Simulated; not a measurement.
## What a change of settings does to a run on BaO

The cell is the one relaxed in the Materials Project (mp-7487), not relaxed further here; entries there can be hypothetical.

First run: DFT, LDA, all-electron PAW with datasets made for the crystal, scalar-relativistic.

Command: `dft run input.yaml --threads 1 --pin off --max-ram 4096MiB --backend cpu --events-out ev --progress --plain --runs-dir out` The run took about 17 s on 1 thread of a shared machine.

```yaml
crystal:
  lattice:
    - [4.759217, 0.0, 0.0]
    - [0.0, 4.759217, 0.0]
    - [0.0, 0.0, 3.951357]
  atoms:
    - { symbol: Ba, position: [0.0, 0.5, 0.27246] }
    - { symbol: Ba, position: [0.5, 0.0, 0.72754] }
    - { symbol: O, position: [0.5, 0.5, 0.0] }
    - { symbol: O, position: [0.0, 0.0, 0.0] }
kpoints:
  mp_grid: { grid: [5, 5, 6] }
  band_path:
    path:
      - [0.0, 0.0, 0.0]
      - [0.0, 0.5, 0.0]
      - [0.5, 0.5, 0.0]
      - [0.0, 0.0, 0.0]
      - [0.0, 0.0, 0.5]
      - [0.0, 0.5, 0.5]
      - [0.5, 0.5, 0.5]
      - [0.0, 0.0, 0.5]
      - [0.0, 0.5, 0.0]
    npoints: 8
scf:
  occupations: { method: fermi_dirac, width: 0.02 }
hamiltonian:
  xc: lda
  pseudopotentials: { kind: all_electron, datasets: crystal }
output:
  forces: true
  stress: true
  eigenvalues: true
  efg: { contact_densities: true }
```

Result: converged; pressure -7.05 GPa; largest force 0.454 eV/Å; gap on the k mesh 2.62 eV (the mesh can miss the band edges); 10 SCF iterations.

No spin–orbit coupling, which matters for the heavy atoms here.

The input is then changed:

```diff
@@ -9,4 +9,5 @@
     - { symbol: O, position: [0.5, 0.5, 0.0] }
     - { symbol: O, position: [0.0, 0.0, 0.0] }
+  symmetry: { detect: false }
 kpoints:
   mp_grid: { grid: [5, 5, 6] }
@@ -33,3 +34,5 @@
   eigenvalues: true
   efg: { contact_densities: true }
+basis:
+  xc_grid: 4
```

Predict the outcome of the changed run.

It converged; pressure -7.05 GPa; largest force 0.454 eV/Å; gap on the k mesh 2.62 eV (the mesh can miss the band edges); 11 SCF iterations.
